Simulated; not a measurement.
**RbCaH3: the cell at several levels of theory**

An exercise on one series of results from a longer session: the logs are not shown, and one member is left open.

Program: an electronic-structure code. PAW datasets, plane waves, zero pressure. Spin-unpolarised throughout; all numbers are computed.

### The cell

Space group Pm-3m (No. 221), cubic; conventional cell a = 4.547 Å, 18.80 Å³ an atom. Around Rb lie 12 H at 3.22 Å; around Ca lie 6 H at 2.27 Å; around H lie 2 Ca at 2.27 Å and 4 Rb at 3.22 Å.

As a file:

Space group Pm-3m (No. 221). a = 4.547 Å, b = 4.547 Å, c = 4.547 Å, α = 90.00°, β = 90.00°, γ = 90.00°
```csv
atom,site,symmetry,x,y,z
Rb,1a,m-3m,0.0000,0.0000,0.0000
Ca,1b,m-3m,0.5000,0.5000,0.5000
H,3c,4/mm.m,0.0000,0.5000,0.5000
```

Set-up of the first run:

Input file input.yaml:

```yaml
crystal:
  lattice:
    - [4.547, 0.0, 0.0]
    - [0.0, 4.547, 0.0]
    - [0.0, 0.0, 4.547]
  atoms:
    - { symbol: Rb, position: [0.0, 0.0, 0.0] }
    - { symbol: Ca, position: [0.5, 0.5, 0.5] }
    - { symbol: H, position: [0.0, 0.5, 0.5] }
    - { symbol: H, position: [0.5, 0.0, 0.5] }
    - { symbol: H, position: [0.5, 0.5, 0.0] }
kpoints:
  mp_grid: { grid: [6, 6, 6] }
hamiltonian:
  xc: pbe
scf:
  occupations: { method: fermi_dirac, width: 0.02 }
relax:
  f_tol: 0.005
  cell: {}
```

Steps of the session up to this table: PBE: cell and atoms; r2SCAN: cell and atoms; PBEsol: cell and atoms; LDA: cell and atoms.

One table of the session follows, with a row left open; its other results are not shown here.

```
 level  a (Å)  volume (Å³/atom)
   PBE      ?                 ?
r2SCAN  4.517            18.426
PBEsol  4.472            17.882
   LDA  4.398            17.013
```

Q: Estimate the row for PBE from the others.

As computed: a (Å): 4.540; volume (Å³/atom): 18.719. In the column «a (Å)» it is the highest.

In words: From the start to the first minimum the volume moved by -0.4 %. LDA gives the smallest cell and PBE the largest; they differ by 10.0 % in volume, a mean of 3.2 % in length.

Caveats from the session: Warnings in the runs' records: band table not solved further.
